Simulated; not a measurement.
# CaAlSiH, space group P3m1: a frozen displacement of one atom

Program: the DFT code, driven from Python.

`caalsih.xyz`
```text
4
Lattice="4.14328023 0.0 0.0 -2.07164011 3.58818593 0.0 0.0 0.0 4.698226" Properties=species:S:1:pos:R:3 pbc="T T T"
Ca    0.00000000    0.00000000    4.69785484
Al    2.07164014    1.19606197    2.14761548
Si   -0.00000002    2.39212397    2.65868851
H     2.07164014    1.19606197    0.39359388
```

The cells in order, each with its output:

```python
import dft
import numpy as np
```

```python
cell = dft.Crystal.from_extxyz('caalsih.xyz')
```

```python
len(cell.resolved().sites)
```

    4

```python
inverse = np.linalg.inv(np.array(cell.lattice.vectors))
home = np.array(cell.sites[0].position)
values = np.linspace(-0.02, 0.02, 5)
energies, pulls = [], []
for shift in values:
    moved = cell.move(0, to=home + shift * inverse[2])
    base = (
        moved.calculation()
        .functional(dft.Functional.R2SCAN, dispersion='d3bjatm')
        .pseudopotentials('paw')
        .basis(300, density_ratio=6)
        .kpoints(mesh=(3, 3, 3), shift=0.5)
        .occupations(dft.OccupationsMethod.FIXED)
        .scf(tolerance=1e-07, self_checks='high')
        .forces()
    )
    r = base.run(threads=1).report
    energies.append(r['free_energy_ev'])
    pulls.append(r['forces_ev_ang'][0][2])
```

    DeckWarning: basis.ecutwfc = 300 eV is below the records' recommended 500 eV, and the density's cutoff is lower with it unless basis.ecutrho_ratio is high enough to keep the records' density cutoff: compare with a run at a higher cutoff
    DeckWarning: basis.ecutrho_ratio = 6 (ecutrho = 1800 eV) is below the records' recommended 2000 eV
    DeckWarning: crystal.symmetry: narrowed to the stabiliser of the k-point mesh — unitary ops 6 → 2; excluded 4 operations that carry a point of the 3×3×3 mesh (shift [0.5, 0.5, 0.5]) off the mesh (the run samples exactly the mesh kpoints.mp_grid names, as under crystal.symmetry.detect: false, and its converged state [...]

```python
# the force is minus the slope of the free energy
print('shift (A)   dE (eV)   force along z (eV/A)')
for shift, e, f in zip(values, energies, pulls):
    print(f'{shift:8.3f} {e - energies[2]:10.5f} {f:12.4f}')
print(f'stiffness from energies {2 * np.polyfit(values, energies, 2)[0]:.3f}, from forces {-np.polyfit(values, pulls, 1)[0]:.3f} eV/A^2')
```

    shift (A)   dE (eV)   force along z (eV/A)
      -0.020    0.00006       0.0373
      -0.010   -0.00014       0.0031
       0.000    0.00000      -0.0310
       0.010    0.00048      -0.0650
       0.020    0.00130      -0.0990
    stiffness from energies 3.407, from forces 3.408 eV/A^2

The curvature of the energy gives 3.407 eV/Å² and the slope of the force 3.408 eV/Å², a positive curvature.

The settings weren't tested for convergence. The cutoff lies under the one recommended for these potentials. The k-point mesh is coarse, and energy and stress weren't tested for convergence. The structure comes from a database of computed cells and needn't be a stable or known phase. Warnings are shown shortened and without file and line. All periodic images of the atom move with it, so the curvature is one diagonal element of the zone-centre force constants and no normal mode; a positive value doesn't exclude soft modes in which several atoms move. Run time: 33 s on 1 thread of Arm Neoverse N1 (shared host), peak memory 0.49 GiB.
